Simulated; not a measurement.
The system is NiPt.

```
Pt Ni
1.0
     1.35360    0.78150    4.22965
    -1.35360    0.78150    4.22965
     0.00000   -1.56300    4.22965
Pt Ni
1 1
Direct
  0.50000 0.50000 0.50000
  0.00000 0.00000 0.00000
```

The cell comes from a database or a generator and needn't be the stable form of this composition.

| Property | Result |
| --- | --- |
| Program | unnamed code |
| Task | relaxation of cell and atoms |
| Functional | HSEsol |
| Potentials or basis | built-in PAW |
| Cutoff | 420 eV (not typed: the program's choice for these potentials) |
| k mesh | 6 × 6 × 6 |
| Occupations | fermi-dirac, width 0.05 eV |
| Spin | collinear spin, ferromagnetic start |
| Starting moments | [0.0, 1.0] μB |

At the start: volume 13.42 Å³/atom.

Task: Where does the relaxation end?

Result: It ends after 5 steps and the volume is 13.14 Å³/atom (-2.1 %); space group R-3m (No. 166, to 0.05 Å); moment 1.14 μB per cell.

Step by step:
| step | energy change (eV) | largest force (eV/Å) | volume (Å³) |
| --- | --- | --- | --- |
| 1 | 0.0000 | 0.0000 | 26.85 |
| 2 | -0.0113 | 0.0000 | 25.94 |
| 3 | -0.0160 | 0.0000 | 26.30 |
| 4 | -0.0161 | 0.0000 | 26.27 |
| 5 | -0.0151 | 0.0000 | 26.27 |

Final structure:
```cif
data_structure
_symmetry_space_group_name_H-M 'P 1'
_symmetry_Int_Tables_number 1
_cell_length_a 4.5169
_cell_length_b 4.5169
_cell_length_c 4.5169
_cell_angle_alpha 34.424
_cell_angle_beta 34.424
_cell_angle_gamma 34.424
_cell_volume 26.27
loop_
_atom_site_label
_atom_site_type_symbol
_atom_site_fract_x
_atom_site_fract_y
_atom_site_fract_z
_atom_site_occupancy
Pt1 Pt 0.50000 0.50000 0.50000 1
Ni1 Ni 0.00000 0.00000 0.00000 1
```

Caveat: the k mesh is coarse (spacing up to 0.45 Å⁻¹), so the values aren't converged, least of all with exact exchange; the magnetic or orbital state may not be the lowest; the plane-wave basis is chosen anew once the cell has moved, so the energies of steps on either side of that aren't comparable; the PAW data sets come from PBE, with cores solved anew for the run's functional, which leaves a small shift of forces and pressure.

Timing: the HSEsol cell relaxation behind this (2 atoms in its input) needed 3 min on one NVIDIA H100 GPU, with 2 threads of AMD EPYC 7R13 (Zen 3). The host was shared, so the time is rough. The program was a development build.
